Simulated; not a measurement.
# TlBiS2 (R-3m): notebook

The runs below take TlBiS2 through single point, with PBE, RPBE.

Program: an electronic-structure code. These are calculated values, not measurements. Logs are shortened: lines on timing, memory, paths and dates and some standing lists are left out, and cuts for length are marked.

### 1 Starting point

It takes space group R-3m (No. 166, trigonal). Conventional cell: a = 4.104 Å, b = 4.104 Å, c = 21.872 Å, α = 90.00°, β = 90.00°, γ = 120.00°. Around Bi (site symmetry -3m) lie 6 S at 2.83 Å. Tl (site symmetry -3m) is surrounded by 6 S at 3.16 Å. S (site symmetry 3m) has 3 Bi at 2.83 Å and 3 Tl at 3.16 Å as nearest neighbours.

### 2 Single point, PBE

File input.yaml:

```yaml
crystal:
  lattice:
    - [2.05205, 1.1847516199, 7.2906666667]
    - [-2.05205, 1.1847516199, 7.2906666667]
    - [0.0, -2.3695032398, 7.2906666667]
  atoms:
    - { symbol: Bi, position: [0.0, 0.0, 0.0] }
    - { symbol: Tl, position: [0.5, 0.5, 0.5] }
    - { symbol: S, position: [0.7376, 0.7376, 0.7376] }
    - { symbol: S, position: [0.2624, 0.2624, 0.2624] }
hamiltonian:
  xc: pbe
  pseudopotentials: { kind: paw }
kpoints:
  mp_grid: { grid: [8, 8, 8] }
scf:
  occupations: { method: gaussian, width: 0.05 }
output:
  forces: true
  stress: true
  eigenvalues: true
```

Potentials or basis: built-in PAW.

Run with:

```console
> dft run input.yaml --threads 2 --pin off --max-ram 5632MiB --backend cpu --events-out ev --progress --plain --runs-dir out
```

Standard output:

```text
Warning: RAYON_NUM_THREADS=2 ignored (pool sized by the plan → 2); use --threads N
basis.fft_grid_basis auto: the FFT boxes are laid along the combinations [[1, 0, -1], [0, 1, -1], [0, 0, 1]] of the cell's own vectors, 4.104, 4.104 and 7.666 Å long. The dense box has 30×30×54 points. Along the cell's own vectors, as sized, it would have 54×54×54, 3.24 times as many. Of the 12 symmetry operations that the crystal satisfies within crystal.symmetry.tolerance (time reversal apart; of a slab, those that keep its plane) the dense box along the cell's own vectors carries 12, and the one as laid loses 8 of those. basis.fft_grid_basis: typed keeps the cell's own vectors: state it where this run's energies or levels are differenced outside the engine with another run's, or held beside a run that keeps those vectors.
Engine: dft, aarch64-unknown-linux-gnu
Pseudopotentials: kind: paw
Pseudopotential: Bi, paw, valence charge 15, recommended cutoff 420 eV (normal), Bi.paw
Pseudopotential: Tl, paw, valence charge 13, recommended cutoff 420 eV (normal), Tl.paw
Pseudopotential: S, paw, valence charge 6, recommended cutoff 420 eV (normal), S.paw
Functional definition: PBE
  parameter kappa = 0.804
  parameter beta = 0.06672455060314922
  exchange = pbe_x(kappa = kappa, mu = beta*pi^2/3)
  correlation = pbe_c(beta = beta)
Crystal: 4 atoms, lattice volume = 106.349 Å³
Basis set: ecut = 420 eV, 2041 PW (Γ), FFT grids on a1−a3, a2−a3, a3, exchange–correlation on 60×60×108 points (8 copies of the dense FFT grid, shifted against one another)
Bands: 24, of which v1, the nominal top of the filled ones, is band 20 counted from 1 (19 counted from 0)
Symmetry: 12 space group operations
Space group: R-3m (ITA 166), of the structure as read, at distance tolerance 4.7e-5 Å
k-points: 65 of 512
Non-local potential: Bi, projectors of the file, l = 0: 2, l = 1: 2, l = 2: 2, l = 3: 2
Non-local potential: Tl, projectors of the file, l = 0: 2, l = 1: 2, l = 2: 2, l = 3: 1
Non-local potential: S, projectors of the file, l = 0: 2, l = 1: 2, l = 2: 2
PAW form: soft (Blöchl's): semilocal exchange-correlation on the pseudo side does not see the compensation charge
PAW one-centre angular grid: Bi, 590 points (default); XC on 64 Gauss nodes
PAW one-centre angular grid: Tl, 590 points (default); XC on 64 Gauss nodes
PAW one-centre angular grid: S, 110 points (default); XC on 64 Gauss nodes
Initial density: superposition of atomic densities (neutral atoms: chi_scale 0, normalization atom), corrected by the library's trained network
Initial wavefunctions: pseudopotential atomic-orbital guess
Functional: x = pbe(κ = 0.804, μ = 0.2195149727645171), c = pbe(β = 0.06672455060314922)
SCF iter   1: F=—  HF=-25646.498926 eV  |F-HF|=—  |Δ(HF+E_count)|=         —  Δρ=8.51e-4  dr2=1.05e-3  ethr=1.77e-3  ⟨swp⟩=6.6  Hψ=7627  notcnv=0
preconditioner: auto → Resta (q_TF=auto, 2.318 Å⁻¹)  ε∞=4.8  [insulator: Δε(μ)=0.347 eV  Ē_g=10.123 eV  σ=0.050 eV  W_gap=1.00  n_scr=28 (ndim 8)  ℏωp=19.7 eV  f_vac=0.007  D(μ)=0.00/eV (n_scr^D=0)  ε∞_Penn≈4.8]
SCF iter   2: F=—  HF=-25646.496976 eV  |F-HF|=—  |Δ(HF+E_count)|=   1.95e-3  Δρ=4.16e-4  dr2=1.42e-4  ethr=2.61e-6  ⟨swp⟩=2.0  Hψ=3405  notcnv=0
SCF iter   3: F=—  HF=-25646.497100 eV  |F-HF|=—  |Δ(HF+E_count)|=   1.24e-4  Δρ=1.70e-4  dr2=2.45e-5  ethr=3.56e-7  ⟨swp⟩=2.0  Hψ=2207  notcnv=0
SCF iter   4: F=—  HF=-25646.497087 eV  |F-HF|=—  |Δ(HF+E_count)|=   1.29e-5  Δρ=5.87e-5  dr2=5.24e-6  ethr=6.12e-8  ⟨swp⟩=2.0  Hψ=2384  notcnv=0
SCF iter   5: F=—  HF=-25646.497094 eV  |F-HF|=—  |Δ(HF+E_count)|=   7.17e-6  Δρ=1.46e-5  dr2=3.69e-7  ethr=1.31e-8  ⟨swp⟩=2.0  Hψ=2529  notcnv=0
SCF iter   6: F=-25646.497095 eV  HF=-25646.497095 eV  |F-HF|=4.32e-8  |Δ(HF+E_count)|=   4.03e-7  Δρ=5.05e-6  dr2=4.37e-8  ethr=2.50e-10  ⟨swp⟩=6.3  Hψ=7411  notcnv=0
SCF 1 converged in 6 iterations: F = -25646.497095 eV  dr2 = 4.37e-8
SCF converged after 6 iterations
Free energy (F): -25646.497095 eV
Harris-Foulkes:  -25646.497095 eV  (|F-HF|=4.32e-8)
Internal energy: -25646.497095 eV  (E = F + TS)
E sigma→0 (E₀):  -25646.497095 eV
Fermi energy:    8.218857 eV
--- Per-component energies (eV) ---
  E_band       = -128.515739
  E_kinetic    = 846.254586
  E_local      = -2812.500253  (includes V_loc(G=0)·N_el)
  E_nonlocal   = 937.582447
  E_hartree    = 964.070216
  E_xc         = -577.916059
  E_vxc        = -462.792740  (∫ρ·V_xc dr)
  E_paw        = -22025.332088  (= ΣΔE_a)
  E_vpaw       = -565.200166  (= ΣTr[D̂ρ^β])
  E_aug_tail   = -0.000394  (compensation charges beyond the density's cutoff)
  E_ewald      = -2978.655549
  E_smearing   = -0.000000  (= −TS)
  E_closure    = 0.000000  (closes the sum)
  Σ components = -25646.497095   (vs F -25646.497095, Δ=0.00e0)
--- Forces (eV/Å), atoms counted from 1 ---
  atom   1  Bi     0.00000000     0.00000000     0.00000000
  atom   2  Tl     0.00000000     0.00000000    -0.00000000
  atom   3  S      0.00000000     0.00000000     0.11530847
  atom   4  S     -0.00000000    -0.00000000    -0.11530847
  max |Σ_I F_I| component: 4.16e-17 eV/Å
--- Stress (GPa, compression-positive) ---
        2.287014      -0.000000       0.000000
        0.000000       2.287014      -0.000000
        0.000000       0.000000       2.440280
  P = ⅓ Tr σ = 2.3381 GPa (23.381 kbar)
--- Band table (eV; the first three rows and the last of 65) ---
  k-point 0: bands = ["-15.0935", "-15.0839", "-15.0839", "-15.0727", "-15.0727", "-6.1585", "-4.2988", "-2.7462", "-2.7462", "-2.7069", "-2.6484", "-2.6484", "-1.0307", "2.6304", "5.7756", "5.7909", "5.7909", "6.3712", "6.3712", "8.0451", "8.3927", "9.9584", "9.9584", "13.5777"]
  k-point 1: bands = ["-15.0917", "-15.0857", "-15.0803", "-15.0747", "-15.0725", "-6.0148", "-4.2579", "-2.7450", "-2.7289", "-2.6944", "-2.6518", "-2.6376", "-1.0862", "2.3966", "5.2490", "5.5298", "5.8184", "6.3287", "6.3546", "7.4476", "9.1464", "10.2675", "10.7051", "12.6946"]
  k-point 2: bands = ["-15.0963", "-15.0848", "-15.0772", "-15.0759", "-15.0663", "-5.6013", "-4.1605", "-2.7545", "-2.6881", "-2.6640", "-2.6585", "-2.6174", "-1.3790", "2.2384", "3.9622", "5.0616", "5.6531", "6.2390", "6.6253", "7.0491", "10.0195", "10.3133", "10.8780", "12.3278"]
  k-point 64: bands = ["-15.0935", "-15.0839", "-15.0839", "-15.0727", "-15.0727", "-6.0966", "-4.4885", "-2.7463", "-2.7463", "-2.7069", "-2.6484", "-2.6484", "-0.6077", "2.0610", "5.8428", "5.8428", "6.2763", "6.2763", "6.3185", "7.3795", "9.2943", "10.2308", "10.2308", "11.9209"]
```

It took 3.9 s on 2 threads of Arm Neoverse V2, shared host; peak memory 0.45 GiB.

Results:

| Quantity | Value |
| --- | --- |
| Free energy | -25646.4971 eV |
| Pressure | 2.3 GPa |
| Largest force | 0.115 eV/Å |
| Band gap on the k mesh | 0.35 eV, direct |

Forces on the atoms (eV/Å):
```
Bi   0.000  0.000  0.000
Tl   0.000  0.000  0.000
S    0.000  0.000  0.115
S    0.000  0.000 -0.115
```

Caveat: spin-orbit coupling is left out, which as a rule narrows the gap of such compounds by several tenths of an eV.

### 3 Single point, RPBE

input.yaml, as its differences from that of step 2:

```diff
@@ -11,3 +11,3 @@
 hamiltonian:
-  xc: pbe
+  xc: rpbe
   pseudopotentials: { kind: paw }
@@ -16,3 +16,3 @@
 scf:
-  occupations: { method: gaussian, width: 0.05 }
+  occupations: { method: gaussian, width: 0.02 }
 output:
```

Potentials or basis: built-in PAW.

Run with:

```console
> dft run input.yaml --threads 2 --pin off --max-ram 5632MiB --backend cpu --events-out ev --progress --plain --runs-dir out
```

It took 4.6 s on 2 threads of Arm Neoverse V2, shared host; peak memory 0.46 GiB.

It converged, with:

```yaml
Free_energy: -25683.9352 eV
Pressure: 4.3 GPa
Largest_force: 0.104 eV/Å
Band_gap_on_the_k_mesh: 0.43 eV, direct
```

Forces in eV/Å, atoms in the order of the input:
```
Bi   0.000  0.000  0.000
Tl   0.000  0.000  0.000
S    0.000  0.000  0.104
S    0.000  0.000 -0.104
```

Stress tensor (GPa, compression positive):
```
4.17 0.00 0.00
0.00 4.17 0.00
0.00 0.00 4.45
```

Levels at points of the mesh, in eV from the valence-band top:
| k point | band 16 | band 17 | band 18 | band 19 | band 20 | band 21 | band 22 | band 23 | band 24 |
| --- | --- | --- | --- | --- | --- | --- | --- | --- | --- |
| (0.00, 0.00, 0.00) | -2.26 | -2.26 | -1.69 | -1.69 | 0.00 | 0.43 | 1.95 | 1.95 | 5.61 |
| (0.00, 0.00, -0.50) | -3.48 | -2.86 | -2.21 | -2.06 | -2.01 | 2.45 | 2.87 | 3.39 | 4.25 |
| (0.00, -0.50, -0.50) | -3.62 | -3.50 | -1.73 | -1.68 | -0.19 | 0.62 | 1.94 | 2.48 | 4.45 |
| (-0.50, -0.50, -0.50) | -2.21 | -1.78 | -1.78 | -1.71 | -0.65 | 1.30 | 2.22 | 2.22 | 3.99 |

Caveat: spin-orbit coupling is left out, which as a rule narrows the gap of such compounds by several tenths of an eV; the PAW data sets come from PBE, with cores solved anew for the run's functional, which leaves a small shift of forces and pressure. A k mesh can miss the band edges.
